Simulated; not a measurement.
Before relaxation, 1 MeOH a cell, inverted, over a top H site (GaN, P6_3mc (No. 186), (1 0 0) face):

```yaml
crystal:
  lattice:
    - [6.39313, 0.00000, 0.00000]
    - [0.00000, 5.20857, 0.00000]
    - [0.00000, 0.00000, 30.67119]
  atoms:
    - { symbol: Ga, position: [0.50000, 0.00081, 0.30856] }
    - { symbol: Ga, position: [0.00000, 0.00081, 0.30856] }
    - { symbol: N, position: [0.50000, 0.62419, 0.30856] }
    - { symbol: N, position: [0.00000, 0.62419, 0.30856] }
    - { symbol: Ga, position: [0.75000, 0.50081, 0.33864] }
    - { symbol: Ga, position: [0.25000, 0.50081, 0.33864] }
    - { symbol: N, position: [0.75000, 0.12419, 0.33864] }
    - { symbol: N, position: [0.25000, 0.12419, 0.33864] }
    - { symbol: Ga, position: [0.75000, 0.00081, 0.39881] }
    - { symbol: Ga, position: [0.25000, 0.00081, 0.39881] }
    - { symbol: N, position: [0.75000, 0.62419, 0.39881] }
    - { symbol: N, position: [0.25000, 0.62419, 0.39881] }
    - { symbol: Ga, position: [0.00000, 0.49944, 0.42919] }
    - { symbol: Ga, position: [0.50000, 0.49944, 0.42919] }
    - { symbol: N, position: [0.00000, 0.12311, 0.42945] }
    - { symbol: N, position: [0.50000, 0.12311, 0.42945] }
    - { symbol: Ga, position: [0.00000, 0.99769, 0.48934] }
    - { symbol: Ga, position: [0.50000, 0.99769, 0.48934] }
    - { symbol: N, position: [0.00000, 0.62373, 0.48921] }
    - { symbol: N, position: [0.50000, 0.62373, 0.48921] }
    - { symbol: Ga, position: [0.25000, 0.50554, 0.52038] }
    - { symbol: Ga, position: [0.75000, 0.50554, 0.52038] }
    - { symbol: N, position: [0.25000, 0.13012, 0.51796] }
    - { symbol: N, position: [0.75000, 0.13012, 0.51796] }
    - { symbol: H, position: [0.50000, 0.09691, 0.25971] }
    - { symbol: H, position: [0.00000, 0.09691, 0.25971] }
    - { symbol: H, position: [0.50000, 0.55714, 0.27717] }
    - { symbol: H, position: [0.00000, 0.55714, 0.27717] }
    - { symbol: Cl, position: [0.25000, 0.64013, 0.58742] }
    - { symbol: Cl, position: [0.75000, 0.64013, 0.58742] }
    - { symbol: H, position: [0.25000, 0.05939, 0.54939] }
    - { symbol: H, position: [0.75000, 0.05939, 0.54939] }
    - { symbol: C, position: [0.83892, 0.16659, 0.65074] }
    - { symbol: O, position: [0.77311, 0.08725, 0.69208] }
    - { symbol: H, position: [0.80911, 0.37532, 0.64644] }
    - { symbol: H, position: [0.75000, 0.05939, 0.62557] }
    - { symbol: H, position: [0.00842, 0.12625, 0.64644] }
    - { symbol: H, position: [0.85678, 0.18811, 0.71328] }
```

The calculation used DFT PBE+D3(BJ), scalar-relativistic, plane waves, PAW. Settings: cutoff 420 eV, Γ-centred mesh 3×3×1 on the computed 38-atom cell, Gaussian smearing of 0.05 eV; no spin polarisation. The cell repeats along c with a dipole correction in the vacuum.

Atoms 1, 2, 3, 4, 5, 6, 7, 8, 9, 10, 11, 12 (counted from 1) are held. The cell is fixed. Force threshold 0.04 eV/Å.

```csv
step,E − E_final (eV),largest force (eV/Å)
1,0.284,1.502
2,0.137,0.429
3,0.096,0.258
4,0.069,0.163
5,0.056,0.081
6,0.048,0.189
7,0.043,0.194
8,0.036,0.161
9,0.031,0.242
10,0.028,0.320
11,0.023,0.269
12,0.019,0.179
13,0.014,0.061
14,0.011,0.063
15,0.009,0.167
16,0.008,0.092
17,0.007,0.019
18,0.007,0.019
19,0.005,0.078
20,0.004,0.074
21,0.002,0.117
22,0.002,0.091
23,0.001,0.057
24,0.000,0.027
25,0.000,0.016
26,0.000,0.014
```

Q: What is the final structure?

A:
```yaml
crystal:
  lattice:
    - [6.39313, 0.00000, 0.00000]
    - [0.00000, 5.20857, 0.00000]
    - [0.00000, 0.00000, 30.67119]
  atoms:
    - { symbol: Ga, position: [0.50000, 0.00081, 0.30856] }
    - { symbol: Ga, position: [0.00000, 0.00081, 0.30856] }
    - { symbol: N, position: [0.50000, 0.62419, 0.30856] }
    - { symbol: N, position: [0.00000, 0.62419, 0.30856] }
    - { symbol: Ga, position: [0.75000, 0.50081, 0.33864] }
    - { symbol: Ga, position: [0.25000, 0.50081, 0.33864] }
    - { symbol: N, position: [0.75000, 0.12419, 0.33864] }
    - { symbol: N, position: [0.25000, 0.12419, 0.33864] }
    - { symbol: Ga, position: [0.75000, 0.00081, 0.39881] }
    - { symbol: Ga, position: [0.25000, 0.00081, 0.39881] }
    - { symbol: N, position: [0.75000, 0.62419, 0.39881] }
    - { symbol: N, position: [0.25000, 0.62419, 0.39881] }
    - { symbol: Ga, position: [0.00001, 0.49942, 0.42920] }
    - { symbol: Ga, position: [0.49998, 0.49939, 0.42918] }
    - { symbol: N, position: [0.00002, 0.12313, 0.42946] }
    - { symbol: N, position: [0.50002, 0.12312, 0.42946] }
    - { symbol: Ga, position: [0.00009, 0.99759, 0.48935] }
    - { symbol: Ga, position: [0.50012, 0.99760, 0.48935] }
    - { symbol: N, position: [0.00006, 0.62369, 0.48922] }
    - { symbol: N, position: [0.49994, 0.62374, 0.48916] }
    - { symbol: Ga, position: [0.25017, 0.50576, 0.52038] }
    - { symbol: Ga, position: [0.74994, 0.50529, 0.52035] }
    - { symbol: N, position: [0.25011, 0.13037, 0.51798] }
    - { symbol: N, position: [0.75015, 0.12997, 0.51798] }
    - { symbol: H, position: [0.50000, 0.09687, 0.25971] }
    - { symbol: H, position: [0.00000, 0.09687, 0.25971] }
    - { symbol: H, position: [0.50000, 0.55719, 0.27716] }
    - { symbol: H, position: [0.00000, 0.55720, 0.27716] }
    - { symbol: Cl, position: [0.24884, 0.64182, 0.58739] }
    - { symbol: Cl, position: [0.74878, 0.63980, 0.58728] }
    - { symbol: H, position: [0.24991, 0.05923, 0.54938] }
    - { symbol: H, position: [0.75046, 0.05930, 0.54941] }
    - { symbol: C, position: [0.94429, 0.14421, 0.65530] }
    - { symbol: O, position: [0.99611, 0.92430, 0.68087] }
    - { symbol: H, position: [0.97610, 0.32659, 0.67222] }
    - { symbol: H, position: [0.77600, 0.13350, 0.64861] }
    - { symbol: H, position: [0.02814, 0.14613, 0.62382] }
    - { symbol: H, position: [0.14198, 0.93839, 0.68918] }
```

The end is the local minimum or symmetric point that this start leads to. The slab is only 6.5 Å thick, so the energy isn't converged with thickness.

Cost: 1 run of about 57 core-minutes, on Intel Xeon Platinum 8259CL (Skylake/Cascade Lake) (shared hosts).